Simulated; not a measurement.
The system is HfO2.

```xyz
3
Lattice="0.0000 2.5575 2.5575 2.5575 0.0000 2.5575 2.5575 2.5575 0.0000" Properties=species:S:1:pos:R:3 pbc="T T T"
Hf    0.0000    0.0000    0.0000
O     3.8363    3.8363    3.8363
O     1.2788    1.2788    1.2788
```

Measurements of this composition are mostly on another form, of space group No. 14.

Base run:

| Quantity | Value |
| --- | --- |
| Program | unnamed code |
| Functional | r2SCAN |
| Potentials or basis | all-electron LAPW, scalar-relativistic |
| Cutoff | 343 eV |
| Density cutoff | 1372 eV |
| Basis error allowed | 0.002 eV/atom |
| k mesh | 9 × 9 × 9 |
| Occupations | fermi-dirac, width 0.05 eV |
| Spin | no spin polarisation |

Its results: band gap on the k mesh 4.31 eV, indirect (least direct gap 4.42 eV); pressure -8.5 GPa.

Task: The run is repeated on the same cell with these changes: functional from r2SCAN to LDA. What comes out?

Result: Band gap on the k mesh 3.61 eV, indirect (least direct gap 3.73 eV); pressure -16.5 GPa.

r2SCAN gives the wider gap, since meta-GGAs in the generalised Kohn-Sham scheme recover part of the derivative discontinuity.

Caveats: spin-orbit coupling is left out, which moves the levels of the heavy elements; the mesh misses the band edges, which the band path finds closer together.

Not every run made on this cell is shown here.

Wall times with 3 atoms in the input: LDA band structure, 11 s; r2SCAN band structure, 16 s. They ran on 2 threads of AMD EPYC 7R43 (Zen 3). Launch command: `dft run input.yaml --threads 2 --pin off --max-ram 8192MiB --backend cpu --events-out ev --progress --plain --runs-dir out`. This isn't a like-for-like benchmark. The hosts were shared, so the times are rough. The program was a development build.
